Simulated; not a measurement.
Relaxing BrF₃

Level of theory: DFT PBE, scalar-relativistic, plane waves, PAW. Cutoff 420 eV, Γ-centred k mesh, Gaussian smearing, no spin polarisation in the final step.

The start is a database structure of BrF₃, space group Cmc2_1 (No. 36).

```
CELL_PARAMETERS angstrom
2.65750 -3.65250 0.00000
2.65750 3.65250 0.00000
0.00000 0.00000 6.62400
ATOMIC_POSITIONS crystal
Br 0.65850 0.34150 0.07200
Br 0.34150 0.65850 0.57200
F 0.88230 0.11770 0.96800
F 0.11770 0.88230 0.46800
F 0.43580 0.56420 0.21680
F 0.56420 0.43580 0.71680
F 0.75880 0.24120 0.30520
F 0.24120 0.75880 0.80520
```

Steps on the 4×4×4 mesh (8 atoms). 12 of 17 steps are shown, and the free energy counts from the last. Trial steps that were taken back and renewals of the plane-wave basis can be among the rows.

```csv
step,ΔF (meV/atom),V (Å³/atom),P (GPa),largest force component (eV/Å)
1,56.2,16.07,7.68,1.553
2,36.4,17.96,1.64,0.787
4,22.0,17.26,-0.03,0.157
5,19.6,17.08,0.07,0.195
7,18.8,17.03,-0.09,0.036
8,11.4,17.03,0.71,0.034
10,13.4,18.24,-0.28,0.058
11,10.7,17.98,0.25,0.047
13,11.2,18.08,0.01,0.002
14,3.7,18.08,0.34,0.004
16,4.8,18.84,0.00,0.014
17,0.0,18.84,0.21,0.014
```

Steps on the 6×6×6 mesh (8 atoms). 9 of 23 steps are shown, and the free energy counts from the last.

| step | ΔF (meV/atom) | V (Å³/atom) | P (GPa) | largest force component (eV/Å) |
| --- | --- | --- | --- | --- |
| 1 | 2.6 | 18.84 | 0.21 | 0.014 |
| 3 | 3.3 | 19.25 | -0.01 | 0.010 |
| 9 | 1.8 | 19.40 | 0.11 | 0.010 |
| 11 | 2.3 | 19.55 | 0.03 | 0.006 |
| 13 | 2.8 | 19.71 | -0.01 | 0.002 |
| 15 | 1.2 | 19.92 | 0.02 | 0.011 |
| 17 | 1.9 | 20.09 | -0.11 | 0.156 |
| 19 | 0.3 | 20.07 | 0.05 | 0.007 |
| 23 | 0.0 | 20.48 | 0.03 | 0.004 |

A final relaxation ran on a 6×6×6 mesh. The relaxed crystal, Cmc2_1 (No. 36):

Space group Cmc2_1 (No. 36). a = 6.268 Å, b = 8.648 Å, c = 6.043 Å, α = 90.00°, β = 90.00°, γ = 90.00°
```csv
atom,site,symmetry,x,y,z
Br,4a,m..,0.5000,0.1578,0.9305
F,4a,m..,0.5000,0.3370,0.0844
F,4a,m..,0.5000,0.9533,0.7488
F,4a,m..,0.5000,0.2639,0.6743
```

```json
{
  "Volume per atom": "20.5 Å³",
  "Density": "2.8 g/cm³",
  "Energy over the elements": "-0.911 eV/atom",
  "Gap on the 6×6×6 mesh": "2.24 eV"
}
```

Energies over the elements count from the elements' standard structures at the same level (F₂ as a molecule), with no empirical corrections.

The final run used a 6×6×6 mesh on its 8-atom cell and 0.02 eV smearing. No dispersion correction is applied, so the spacing between layers, chains or molecules is poorly fixed, and with it the volume and density.

Symmetry constrained the relaxation, so the result can be a saddle point.

Cost: 4 runs of about 19 core-minutes in all, on Arm Neoverse V1 (shared hosts).